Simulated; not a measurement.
**HfSiO4: B on a Hf site**

Level of theory: PBEsol, collinear spin where a state has unpaired electrons to hold, scalar-relativistic; plane waves to 420 eV (PAW set soft_2), k-mesh 2×2×2.

The relaxed host crystal (Kohn–Sham gap 5.37 eV over the whole zone):

```yaml
crystal:
  lattice:
    - [-3.29101, 3.29101, 2.98307]
    - [3.29101, -3.29101, 2.98307]
    - [3.29101, 3.29101, -2.98307]
  atoms:
    - { symbol: Hf, position: [0.00000, 0.00000, 0.00000] }
    - { symbol: Hf, position: [0.75000, 0.25000, 0.50000] }
    - { symbol: Si, position: [0.25000, 0.75000, 0.50000] }
    - { symbol: Si, position: [0.50000, 0.50000, 0.00000] }
    - { symbol: O, position: [0.13333, 0.31813, 0.81521] }
    - { symbol: O, position: [0.06813, 0.75292, 0.68479] }
    - { symbol: O, position: [0.06813, 0.38333, 0.31521] }
    - { symbol: O, position: [0.50292, 0.31813, 0.18479] }
    - { symbol: O, position: [0.68187, 0.49708, 0.81521] }
    - { symbol: O, position: [0.61667, 0.93187, 0.68479] }
    - { symbol: O, position: [0.24708, 0.93187, 0.31521] }
    - { symbol: O, position: [0.68187, 0.86667, 0.18479] }
```

Supercell of 36 atoms, rows of the matrix [[0,1,1],[1,0,1],[1,1,-1]] times the cell vectors; B on a Hf site at (0.000, 0.000, 0.000) in fractions of the cell above. Atoms are relaxed at the host's cell; charged cells sit in a uniform background. The cell loses 1 of its 6 Hf, so this is a heavily doped crystal.

The defect was relaxed in the charges 0, -1. Distances from the B atom (Å), by shell of the perfect crystal:

| shell | perfect crystal | state A | state B |
| --- | --- | --- | --- |
| 4 O | 2.11 | 2.07 | 2.06 |
| 4 O | 2.25 | 2.25 | 2.24 |
| 2 Si | 2.98 | 2.93 | 2.93 |

| state | moment of the cell (μB) | moment on B (μB) | gap of the cell on the mesh (eV) | carriers |
| --- | --- | --- | --- | --- |
| A | 0.00 | 0.00 | 1.63 | none in the bands |
| B | 0.25 | 0.00 | 0.00 | in a band of the host or near its edge |

On this mesh the host's own supercell has a gap of 5.38 eV.

**Question.** Which state has which charge?

**Answer.** A has charge -1; B has charge 0.

At charge 0 a carrier lies in a band of the host or at its edge (levels aligned by the semicore states), so it isn't shown to be bound to the defect (semilocal functionals spread carriers too far and can miss a bound one), and no level is taken from that state.

No formation energy is given, since the neutral cell holds a carrier in a band.

Relaxed cell at charge -1:

```
HfSiO4 B_Hf charge -1
1.0
     6.5820    0.0000    0.0000
     0.0000    6.5820    0.0000
    -3.2910   -3.2910    8.9492
B Hf Si O
1 5 6 24
Direct
  0.0000 0.0000 0.0000
  0.3327 0.3327 0.6655
  0.6673 0.6673 0.3345
  0.0818 0.5818 0.1636
  0.4182 0.9182 0.8364
  0.7500 0.2500 0.5000
  0.5818 0.0818 0.1636
  0.9182 0.4182 0.8364
  0.2500 0.7500 0.5000
  0.1635 0.1635 0.3269
  0.5000 0.5000 0.0000
  0.8365 0.8365 0.6731
  0.4390 0.2556 0.8780
  0.7738 0.5897 0.5476
  0.1051 0.9175 0.2101
  0.7129 0.0215 0.0431
  0.0406 0.3563 0.7126
  0.3756 0.6899 0.3799
  0.3301 0.0215 0.0431
  0.6720 0.3563 0.7126
  0.0043 0.6899 0.3799
  0.1051 0.2926 0.2101
  0.4390 0.6225 0.8780
  0.7738 0.9579 0.5476
  0.3775 0.5610 0.1220
  0.7074 0.8949 0.7899
  0.0421 0.2262 0.4524
  0.6437 0.3280 0.2874
  0.9785 0.6699 0.9569
  0.3101 0.9957 0.6201
  0.6437 0.9594 0.2874
  0.9785 0.2871 0.9569
  0.3101 0.6244 0.6201
  0.4103 0.2262 0.4524
  0.7444 0.5610 0.1220
  0.0825 0.8949 0.7899
```

Caveats: at charge 0: net starting moment not kept; semilocal functionals make gaps too small, which shifts levels too; small supercell, so energies and levels can be off by tenths of an eV; the atoms kept the symmetry of the start, so a distorted state could lie lower; B is far smaller than the atom it replaces and is held at the site's centre by symmetry, which is probably a saddle, so distances and energy may not be the defect's.

Cost: 6 of the runs behind this took 3.4 to 97 s of wall time each (median 21 s), on 8 threads of Arm Neoverse V1. Among them: PBEsol single point (36 atoms), 3.4 s; PBEsol cell relaxation (12 atoms), 25 s; PBEsol relaxation (2 runs, 36 atoms), 16 to 56 s each; PBEsol phonon run, 97 s. Launch command: `dft run input.yaml --threads 8 --pin off --max-ram 16384MiB --backend cpu --events-out ev --progress --plain --runs-dir out`. This isn't a like-for-like benchmark. The machines were shared, so the times are rough. The program was a development build.
